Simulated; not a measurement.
BiSb (R3m) from a database of computed structures: a relaxation of cell and atoms in a PAW code (r2SCAN+rVV10). The starting cell comes from a relaxation with PBEsol.

```yaml
crystal:
  lattice:
    - [2.2143896411, 1.2784784554, 3.8278664018]
    - [-2.2143896411, 1.2784784554, 3.8278664018]
    - [0.0, -2.5569569107, 3.8278664018]
  atoms:
    - { symbol: Sb, position: [0.7656135573, 0.7656135573, 0.7656135573] }
    - { symbol: Bi, position: [0.2343850927, 0.2343850927, 0.2343850927] }
kpoints:
  mp_grid: { grid: [6, 6, 6] }
hamiltonian:
  xc: r2scan
  dispersion: rvv10
scf:
  occupations: { method: fermi_dirac, width: 0.03 }
relax:
  f_tol: 0.01
  cell: {}
  max_steps: 120
```

The trajectory has 5 recorded frames, each with fractional positions and then forces in eV/Å along x, y and z. The last, and any step after a large change of cell, is solved on a basis re-selected at its cell; pressure is positive in compression.

Step 1: energy 0.0 meV/atom from step 1, largest force component 0.086 eV/Å, pressure +0.80 GPa; a = 4.603 Å, b = 4.603 Å, c = 4.603 Å, α = 57.51°, β = 57.51°, γ = 57.51°
```
Sb 0.7656 0.7656 0.7656     0.000   0.000   0.086
Bi 0.2344 0.2344 0.2344     0.000   0.000  -0.086
```

Step 2: energy -2.6 meV/atom from step 1, largest force component 0.020 eV/Å, pressure -0.25 GPa; a = 4.652 Å, b = 4.652 Å, c = 4.652 Å, α = 57.34°, β = 57.34°, γ = 57.34°
```
Sb 0.7673 0.7673 0.7673     0.000   0.000   0.021
Bi 0.2327 0.2327 0.2327     0.000   0.000  -0.020
```

Step 3: energy -3.3 meV/atom from step 1, largest force component 0.005 eV/Å, pressure -0.04 GPa; a = 4.666 Å, b = 4.666 Å, c = 4.666 Å, α = 56.91°, β = 56.91°, γ = 56.91°
```
Sb 0.7675 0.7675 0.7675     0.000   0.000   0.005
Bi 0.2325 0.2325 0.2325     0.000   0.000  -0.005
```

Step 4: energy -3.5 meV/atom from step 1, largest force component 0.006 eV/Å, pressure 0.00 GPa; a = 4.682 Å, b = 4.682 Å, c = 4.682 Å, α = 56.55°, β = 56.55°, γ = 56.55°
```
Sb 0.7676 0.7676 0.7676     0.000   0.000   0.006
Bi 0.2324 0.2324 0.2324     0.000   0.000  -0.006
```

Step 5: energy -3.6 meV/atom from step 1, largest force component 0.006 eV/Å, pressure 0.00 GPa; a = 4.682 Å, b = 4.682 Å, c = 4.682 Å, α = 56.55°, β = 56.55°, γ = 56.55°
```
Sb 0.7676 0.7676 0.7676     0.000   0.000   0.006
Bi 0.2324 0.2324 0.2324     0.000   0.000  -0.006
```

The walk took 4 steps and changed the volume by +2.7 %. The last SCF, on a fresh basis, lies 3.6 meV an atom below the first. At the end: space group R3m (No. 160), trigonal; a = 4.436 Å, c = 11.758 Å in the conventional setting, 33.39 Å³ an atom. Around Sb lie 3 Bi at 2.99 Å; around Bi lie 3 Sb at 2.99 Å.

Run as `dft run input.yaml --threads 2 --pin off --max-ram 29491MiB --backend cpu --events-out ev --progress --plain --runs-dir out`. Wall time 45 s on 2 threads of AMD EPYC 7R13 Processor (Zen 3), with other jobs on the host, load about 1.4 per core; peak host memory 0.71 GiB.

(Simulation; spin polarisation is off.)
